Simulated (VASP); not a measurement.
VRu:

```
Ru V
1.0
     2.99000    0.00000    0.00000
     0.00000    2.99000    0.00000
     0.00000    0.00000    2.99000
Ru V
1 1
Direct
  0.00000 0.00000 0.00000
  0.50000 0.50000 0.50000
```

Base run:

| Item | Value |
| --- | --- |
| Program | VASP 6.6.1 |
| Functional | revPBE |
| Potentials or basis | VASP PAW PBE potentials, release 64 (Ru_pv, V_sv) |
| Cutoff | 520 eV |
| k mesh | 7 × 7 × 7 |
| Occupations | fermi-dirac, width 0.05 eV |
| Spin | collinear spin, ferromagnetic start |
| Starting moments | [1.0, 2.0] μB |

Its results: net moment 0.00 μB per cell.

Task: The run is repeated on the same cell with these changes: functional from revPBE to r2SCAN. What comes out?

Result: Net moment 0.74 μB per cell; site moments Ru -0.21; V +0.90 μB.

Of two timed runs behind this (inputs of 2 atoms), the shorter needed 30 s of wall time and the longer 85 s, on one MPI rank of Intel Xeon 6975P-C (Granite Rapids). The hosts were shared with other jobs, which can slow a run.
